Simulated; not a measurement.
Ti2CN:

```xyz
4
Lattice="1.5136 0.8739 4.9555 -1.5136 0.8739 4.9555 0.0000 -1.7478 4.9555" Properties=species:S:1:pos:R:3 pbc="T T T"
Ti    0.0000    0.0000    3.7280
Ti    0.0000    0.0000   11.1385
N     0.0000    0.0000    7.4333
C     0.0000    0.0000    0.0000
```

The cell comes from a database or a generator and needn't be the stable form of this composition.

```yaml
Program: an electronic-structure code
Task: relaxation of cell and atoms
Functional: PBE0
Potentials_or_basis: built-in PAW
Cutoff: "420 eV (not typed: the program's choice for these potentials)"
k_mesh: 6 × 6 × 6
Occupations: fermi-dirac, width 0.05 eV
Spin: no spin polarisation
```

At the start: volume 9.83 Å³/atom.

Question: Where does the relaxation end?

Answer: It ends after 7 steps and the volume is 9.62 Å³/atom (-2.1 %); space group R-3m (No. 166, to 0.05 Å).

Step by step:
| step | energy change (eV) | largest force (eV/Å) | volume (Å³) |
| --- | --- | --- | --- |
| 1 | 0.0000 | 0.0859 | 39.33 |
| 2 | -0.0178 | 0.0271 | 38.56 |
| 3 | -0.0182 | 0.0751 | 38.48 |
| 4 | -0.0183 | 0.0022 | 38.50 |
| 5 | -0.0167 | 0.0024 | 38.50 |
| 6 | -0.0167 | 0.0001 | 38.49 |
| 7 | -0.0167 | 0.0000 | 38.49 |

Final structure:
```cif
data_structure
_symmetry_space_group_name_H-M 'P 1'
_symmetry_Int_Tables_number 1
_cell_length_a 5.2217
_cell_length_b 5.2217
_cell_length_c 5.2217
_cell_angle_alpha 33.433
_cell_angle_beta 33.433
_cell_angle_gamma 33.433
_cell_volume 38.49
loop_
_atom_site_label
_atom_site_type_symbol
_atom_site_fract_x
_atom_site_fract_y
_atom_site_fract_z
_atom_site_occupancy
Ti1 Ti 0.25085 0.25085 0.25085 1
Ti2 Ti 0.74915 0.74915 0.74915 1
N1 N 0.50000 0.50000 0.50000 1
C1 C 0.00000 0.00000 0.00000 1
```

Caveat: the k mesh is coarse (spacing up to 0.41 Å⁻¹), so the values aren't converged, least of all with exact exchange; the plane-wave basis is chosen anew once the cell has moved, so the energies of steps on either side of that aren't comparable; the pressure holds a Pulay correction of +0.3 GPa for the finite cutoff; the PAW data sets come from PBE, with cores solved anew for the run's functional, which leaves a small shift of forces and pressure.

The PBE0 cell relaxation behind this (4 atoms in its input) needed 2.7 min (wall time) on one NVIDIA H100 GPU, with 2 threads of AMD EPYC 7R13 (Zen 3). The host was shared with other jobs. The program was a development build.
